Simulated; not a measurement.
A plane-wave DFT run (scalar-relativistic PAW potentials unless the input names others): input and command.

```yaml
crystal:
  lattice:
    - [-1.6838014082, 2.9164295888, -5.1187776014]
    - [-1.6838014082, 2.9164295888, 5.1187776014]
    - [6.7352056328, 1.0e-10, 0.0]
  atoms:
    - { symbol: Mg, position: [0.4556888413, 0.3086742196, 0.2659317257] }
    - { symbol: Mg, position: [0.9086090562, 0.8162790514, 0.2335936541] }
    - { symbol: Mg, position: [0.266116418, 0.3093675181, 0.7261657926] }
    - { symbol: Mg, position: [0.9330760753, 0.871868932, 0.7898385633] }
    - { symbol: Mg, position: [0.9769818412, 0.4073923312, 0.3609346329] }
    - { symbol: Mg, position: [0.480136002, 0.9673192498, 0.4825668652] }
    - { symbol: Mg, position: [0.9988317916, 0.4240119871, 0.9195296602] }
    - { symbol: Mg, position: [0.4965568528, 0.8557395317, 0.8930500619] }
    - { symbol: O, position: [0.1487442325, 0.6160457603, 0.2381398417] }
    - { symbol: O, position: [0.6491014574, 0.0346471497, 0.2128384513] }
    - { symbol: O, position: [0.1217975368, 0.533361991, 0.6860430227] }
    - { symbol: O, position: [0.6651639111, 0.0676058282, 0.7709632499] }
    - { symbol: O, position: [0.7742116649, 0.5880850157, 0.4603267651] }
    - { symbol: O, position: [0.2705265018, 0.1493318668, 0.4196092013] }
    - { symbol: O, position: [0.6531328734, 0.62393403, 0.8640326117] }
    - { symbol: O, position: [0.209647051, 0.2492048538, 0.9540624668] }
basis:
  ecutwfc: 420
kpoints:
  mp_grid: { grid: [6, 6, 6] }
hamiltonian:
  xc: pbesol
scf:
  occupations: { method: fermi_dirac, width: 0.1896 }
  max_iter: 60
output:
  forces: true
  eigenvalues: true
  stress: true
magnetization:
  spin_polarized: true
  initial_magnetization: 1
```

```bash
dft run input.yaml --threads 4 --pin off --max-ram 9216MiB --backend cpu --events-out ev --progress --plain --runs-dir out
```

Abridged log:
```
band count auto-derived: 83 (N_el = 128.0; filled up to band 64; 81 by the electrons, moments and atoms)
Pseudopotentials: kind: paw
Pseudopotential: Mg, paw, valence charge 10, recommended cutoff 420 eV (normal)
Pseudopotential: O, paw, valence charge 6, recommended cutoff 420 eV (normal)
Functional definition: PBEsol
Crystal: 16 atoms, lattice volume = 201.094 Å³
Basis set: ecut = 420 eV, 3929 PW (Γ), exchange–correlation on 90×90×96 points (8 copies of the dense FFT grid, shifted against one another)
Bands: 83, of which v1, the nominal top of the filled ones, is band 64 counted from 1 (63 counted from 0)
Symmetry: 1 space group operations
Space group: P1 (ITA 1), of the structure as read, at distance tolerance 5.9e-5 Å
Magnetic group: BNS 1.1 (UNI 1), of the structure as read, at distance tolerance 5.9e-5 Å
k-points: 112 of 216 (time reversal used)
Initial density: superposition of atomic densities (chi_scale 0.1, normalization cell, long waves kept (reshape's long-wave potential 0.07 eV rms))
Starting moments: Σ|m| = 1 μB on 16 of 16 sites
Initial wavefunctions: pseudopotential atomic-orbital guess
Functional: x = pbesol(κ = 0.804, μ = 0.12345679), c = pbesol(β = 0.046)
SCF iter   1: F=—  HF=-19799.893673 eV  |F-HF|=—  |Δ(HF+E_count)|=         —  Δρ=4.09e-2 (↑2.95e-2 ↓4.09e-2) dr2=8.00e0  dr2_m=1.14e-1  M=1.000 μB ∫|m|=1.000 μB  β_m=1.00  ethr=3.10e-3  ⟨swp⟩=7.6  Hψ=80347  notcnv=0  defer=116
spin=Collinear: Kerker preconditioning applied to the charge; magnetization (m = ρ↑ − ρ↓) channel mixes plain (no charge-response kernel on spin).
SCF iter   2: F=—  HF=-19800.165492 eV  |F-HF|=—  |Δ(HF+E_count)|=         —  Δρ=2.66e-2 (↑2.62e-2 ↓2.66e-2) dr2=5.19e0  dr2_m=8.15e-2  M=0.001 μB ∫|m|=0.130 μB  β_m=0.30  ethr=3.10e-3  ⟨swp⟩=2.0  Hψ=23904  notcnv=0  defer=1554
Mixer restart at iter 2: flushing history
spin=Collinear: Resta preconditioning applied to the charge; magnetization (m = ρ↑ − ρ↓) channel mixes plain (no charge-response kernel on spin).
SCF iter   3: F=—  HF=-19799.470126 eV  |F-HF|=—  |Δ(HF+E_count)|=   6.95e-1  Δρ=1.93e-2 (↑1.93e-2 ↓1.89e-2) dr2=2.77e0  dr2_m=4.30e-2  M=0.001 μB ∫|m|=0.102 μB  β_m=0.30  ethr=3.10e-3  ⟨swp⟩=2.0  Hψ=19686  notcnv=0  defer=1554
SCF iter   4: F=—  HF=-19798.894467 eV  |F-HF|=—  |Δ(HF+E_count)|=   5.76e-1  Δρ=7.14e-3 (↑7.14e-3 ↓4.95e-3) dr2=1.52e-1  dr2_m=2.24e-2  M=0.002 μB ∫|m|=0.082 μB  β_m=0.30  ethr=2.16e-3  ⟨swp⟩=2.9  Hψ=31988  notcnv=0  defer=1554
SCF iter   5: F=—  HF=-19798.888974 eV  |F-HF|=—  |Δ(HF+E_count)|=   5.49e-3  Δρ=3.65e-3 (↑3.58e-3 ↓3.65e-3) dr2=3.11e-2  dr2_m=1.20e-2  M=0.001 μB ∫|m|=0.064 μB  β_m=0.30  ethr=1.19e-4  ⟨swp⟩=2.3  Hψ=30978  notcnv=0  defer=1443
SCF iter   6: F=—  HF=-19798.893576 eV  |F-HF|=—  |Δ(HF+E_count)|=   4.60e-3  Δρ=2.36e-3 (↑2.28e-3 ↓2.36e-3) dr2=8.40e-3  dr2_m=6.52e-3  M=0.001 μB ∫|m|=0.050 μB  β_m=0.30  ethr=2.43e-5  ⟨swp⟩=3.0  Hψ=33956  notcnv=0  defer=1248
SCF iter   7: F=—  HF=-19798.900657 eV  |F-HF|=—  |Δ(HF+E_count)|=   7.08e-3  Δρ=1.53e-3 (↑1.40e-3 ↓1.53e-3) dr2=7.89e-4  dr2_m=3.56e-3  M=0.001 μB ∫|m|=0.039 μB  β_m=0.30  ethr=6.56e-6  ⟨swp⟩=2.0  Hψ=30816  notcnv=0  defer=1248
SCF iter   8: F=—  HF=-19798.902383 eV  |F-HF|=—  |Δ(HF+E_count)|=   1.73e-3  Δρ=1.06e-3 (↑1.04e-3 ↓1.06e-3) dr2=1.78e-4  dr2_m=1.96e-3  M=0.000 μB ∫|m|=0.030 μB  β_m=0.30  ethr=6.16e-7  ⟨swp⟩=2.0  Hψ=31218  notcnv=0  defer=1248
Mixer restart at iter 8: flushing history
spin-set hold released at iteration 8 (site moments contracting): the magnetisation degrees of freedom join the quasi-Newton model from the next iteration; the mixer history was flushed
SCF iter   9: F=—  HF=-19798.903089 eV  |F-HF|=—  |Δ(HF+E_count)|=   7.06e-4  Δρ=7.92e-4 (↑7.74e-4 ↓7.92e-4) dr2=1.02e-4  dr2_m=1.09e-3  M=0.000 μB ∫|m|=0.024 μB  β_m=0.65  ethr=1.39e-7  ⟨swp⟩=2.0  Hψ=30511  notcnv=0  defer=1248
SCF iter  10: F=—  HF=-19798.904021 eV  |F-HF|=—  |Δ(HF+E_count)|=   9.32e-4  Δρ=8.07e-5 (↑8.07e-5 ↓8.03e-5) dr2=1.17e-5  dr2_m=8.98e-6  M=0.000 μB ∫|m|=0.004 μB  β_m=0.70  ethr=7.93e-8  ⟨swp⟩=2.1  Hψ=31274  notcnv=0  defer=1248
SCF iter  11: F=—  HF=-19798.904032 eV  |F-HF|=—  |Δ(HF+E_count)|=   1.10e-5  Δρ=4.56e-5 (↑4.56e-5 ↓3.26e-5) dr2=7.28e-6  dr2_m=9.91e-7  M=0.000 μB ∫|m|=0.002 μB  β_m=0.66  ethr=9.14e-9  ⟨swp⟩=2.0  Hψ=24583  notcnv=0  defer=1248
SCF iter  12: F=—  HF=-19798.904032 eV  |F-HF|=—  |Δ(HF+E_count)|=   2.84e-7  Δρ=1.69e-5 (↑1.09e-5 ↓1.69e-5) dr2=6.33e-7  dr2_m=2.48e-7  M= 0.000 μB ∫|m|=0.001 μB  β_m=0.78  ethr=5.69e-9  ⟨swp⟩=2.0  Hψ=23486  notcnv=0  defer=1248
SCF iter  13: F=—  HF=-19798.904033 eV  |F-HF|=—  |Δ(HF+E_count)|=   6.42e-7  Δρ=9.44e-6 (↑9.44e-6 ↓7.36e-6) dr2=4.07e-7  dr2_m=1.35e-8  M= 0.000 μB ∫|m|=0.000 μB  β_m=0.64  ethr=4.95e-10  ⟨swp⟩=2.2  Hψ=23912  notcnv=0  defer=1248
SCF iter  14: F=—  HF=-19798.904033 eV  |F-HF|=—  |Δ(HF+E_count)|=   6.97e-8  Δρ=1.60e-6 (↑1.32e-6 ↓1.60e-6) dr2=5.57e-9  dr2_m=3.02e-9  M= 0.000 μB ∫|m|=0.000 μB  β_m=0.82  ethr=7.81e-11  ⟨swp⟩=10.6  Hψ=85349  notcnv=0
SCF iter  15: F=-19798.904033 eV  HF=-19798.904033 eV  |F-HF|=2.29e-10  |Δ(HF+E_count)|=   7.02e-9  Δρ=4.11e-7 (↑4.06e-7 ↓4.11e-7) dr2=9.31e-10  dr2_m=1.13e-10  M= 0.000 μB ∫|m|=0.000 μB  ethr=4.35e-12  ⟨swp⟩=3.0  Hψ=39010  notcnv=0
SCF 1 converged in 15 iterations: F = -19798.904033 eV  dr2 = 9.31e-10
WARN: the starting moments were not kept: the SCF closed with an absolute magnetisation of 1.6e-5 μB, where they sum to 1 μB in size (16 sites). That is at most 0.1 of that sum. Measured as dr2_m measures the in/out step, that magnetisation stands 1.5e-11 eV from none, at or under the dr2_threshold of 1.0e-7 eV: it is no larger than a step whose dr2_m would equal this threshold. The system may hold no moment; this SCF shows only that its start led to no more than that. To try another start: raise the starting moments (crystal.atoms[].spin, magnetization.per_species, magnetization.initial_magne ...
SCF converged after 15 iterations
Magnetization:  0.0000 μB (64.0000 up, 64.0000 down)
Absolute magnetization: 0.0000 μB (∫|ρ↑−ρ↓|, with the PAW one-centre terms)
Spin contamination: 0.0000 ħ² per cell (⟨S²⟩ above its minimum at these occupations)
Per-site moments (μB) at R_I (Å): [(3.25004459e-8, 0.73472834), (1.46668043e-8, 0.83897984), (2.61601179e-8, 0.72786258), (-8.74257686e-8, 0.81493518), (5.65848341e-8, 0.76288869), (1.50274821e-8, 0.71660882), (3.96790919e-8, 0.77241601), (4.27411269e-8, 0.76289496), (-2.51016153e-7, 0.76288869), (-3.60262186e-7, 0.77160936), (-6.66290014e-7, 0.78686683), (6.74852496e-8, 0.71660882), (3.59738542e-7, 0.73472834), (1.30546076e-7, 0.78652107), (-8.27221892e-7, 0.82553231), (4.47731455e-7, 0.72786258)]
Free energy (F): -19798.904033 eV
Harris-Foulkes:  -19798.904033 eV  (|F-HF|=2.29e-10)
Internal energy: -19798.897680 eV  (E = F + TS)
E sigma→0 (E₀):  -19798.900856 eV
Entropy (-TS):   -0.006352 eV (-0.397 meV/atom)
Fermi energy:    6.401892 eV
--- Forces (eV/Å), atoms counted from 1 ---
  atom   1  Mg    -0.78625367    -1.50282326     0.58775009
  atom   2  Mg     0.30952656    -0.94515611     0.03502750
  atom   3  Mg    -3.85496344     2.70906560    -1.74515476
  atom   4  Mg    -0.36830127    -2.54066723     0.30717793
  atom   5  Mg     1.34388938    -1.09048188     0.50535839
  atom   6  Mg    -4.08354773    -2.02244213     0.67443643
  atom   7  Mg    -0.26396938    -0.96110989     0.79069830
  atom   8  Mg     0.21555282    -1.08417468    -0.72764603
  atom   9  O      0.06941860     1.05530145     1.16863502
  atom  10  O      1.60190089     1.01385797     0.58105539
  atom  11  O      2.30382854     1.23028892    -0.57246383
  atom  12  O      1.09824738     2.10858865    -0.88054323
  atom  13  O     -1.74710332     2.93734658     1.48258249
  atom  14  O      0.77585658    -1.37646373     0.61863906
  atom  15  O      1.08765847     1.80571762    -0.94778998
  atom  16  O      2.29827153    -1.33684744    -1.87775673
--- Stress (GPa, compression-positive) ---
        6.577407      -0.409383      -1.046062
       -0.409384      -0.590635      -0.391138
       -1.046063      -0.391138      -2.191720
  P = ⅓ Tr σ = 1.2650 GPa (12.650 kbar)
```

Apart from outputs and empty bands, the input differs from a reference run on usual settings in magnetization: not typed → {"spin_polarized": true, "initial_magnetization": 1}; scf.max_iter: not typed → 60. The reference, at the same geometry (not necessarily relaxed), gave pressure 1.27 GPa, largest force 5.024 eV/Å, gap on the mesh 1.68 eV. This run converged in 15 SCF iterations (reference: 8) with an energy at zero smearing within 0.01 meV/atom of the reference's, pressure 1.27 GPa, largest force 5.024 eV/Å, gap on the mesh 1.68 eV.

Time: 2.2 min on 4 threads of Intel(R) Xeon(R) Processor @ 2.70GHz, with other jobs on the host, peak memory 2.4 GiB.